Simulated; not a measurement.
## Fermi surface of SnP (I4mm)

```yaml
crystal:
  lattice:
    - [-1.89890, 1.89890, 2.94240]
    - [1.89890, -1.89890, 2.94240]
    - [1.89890, 1.89890, -2.94240]
  atoms:
    - { symbol: Sn, position: [0.99358, 0.99358, 0.00000] }
    - { symbol: P, position: [0.43442, 0.43442, 0.00000] }
```

Conventional cell: a = 3.798 Å, b = 3.798 Å, c = 5.885 Å, α = 90.00°, β = 90.00°, γ = 90.00°. Around Sn (atom 1) lie 5 P at 2.59 to 2.71 Å. P (atom 2) is surrounded by 5 Sn at 2.59 to 2.71 Å.

Unless marked otherwise, the numbers come from LDA, all-electron LAPW, with spin-orbit coupling. k mesh 14×14×14, fine mesh 16×16×16, Fermi-Dirac smearing of 0.100 eV, basis error target 1 meV/atom. The cell was relaxed by PAW under this functional.

Levels and slopes are solved on a 16×16×16 mesh, and each state is taken as quadratic over its cell.

(1) What is the density of states at the Fermi level, and which bare Sommerfeld coefficient follows?

(2) What Drude plasma energy and σ/τ do the band velocities give?

(3) Which bands cross the Fermi level, and what do they carry?

(4) Map the plane k₃ = 0 of the mesh: how many bands lie under the Fermi level at each point, counted from the least on the plane?

(5) What does PAW give for the same cell?

(6) And without spin-orbit coupling?

Results:

(1) N(E_F) = 0.251 states/eV/atom (both spins), so γ = (π²/3) k_B² N(E_F) = 0.591 mJ/(mol-atom K²) without electron-phonon or spin-fluctuation enhancement.

(2) (ħω_p,α)² = (e²/ε₀VN_k) Σ_nkσ (∂E/∂k_α)² δ(E − E_F) gives ħω_p = (9.18, 9.18, 3.83) eV along x, y, z, and σ/τ = ε₀ω_p² = 17.2×10²⁰ Ω⁻¹m⁻¹s⁻¹ along x. Weighted by the density of states, the mean Fermi speed is 1.37×10⁶ m/s; the surface has an area of 13.2 Å⁻² for each spin direction.

(3) 

```json
{"band": "1", "filled part": "0.51", "N (states/eV/cell)": "0.248", "speed (10⁶ m/s)": "1.4", "5th to 95th percentile": "0.83 to 1.79", "area (Å⁻²)": "13.3", "filling": "partly filled"}
{"band": "2", "filled part": "0.49", "N (states/eV/cell)": "0.254", "speed (10⁶ m/s)": "1.34", "5th to 95th percentile": "0.76 to 1.77", "area (Å⁻²)": "13.1", "filling": "partly filled"}
```

(4) k₁ runs to the right and k₂ upwards, each from −½ to ½ with 0 in the middle (the axes needn't be at right angles):
```
2222221000022222
2222220000022222
2222220000002222
2222200000000222
2222000000000022
1100000000000000
0000000222000000
0000000222000000
0000000222000000
1000000000000001
2220000000000222
2222000000002222
2222200000022222
2222220000022222
2222220000122222
2222221000122222
```

(5) N(E_F) = 0.251 states/eV/atom and ħω_p,x = 9.18 eV.

(6) N(E_F) = 0.25 states/eV/atom and ħω_p,x = 9.10 eV, on a 20×20×20 mesh.

Keep in mind: these sums move with the mesh, by several per cent and more for small sheets; the frozen-core PAW files of the compared runs were fitted under PBE, their cores solved anew for this functional.

Wall-clock times with 2 atoms in the input: LDA band structure with spin-orbit coupling (2 runs), 3.4 to 14 min each; LDA band structure, 10 min. They ran on one thread of Arm Neoverse V2. Launch command: `dft run input.yaml --threads 1 --pin off --max-ram 3072MiB --backend cpu --events-out ev --progress --plain --runs-dir out`. Each time covers all that its run computed. The hosts were shared, and the program was a development build.
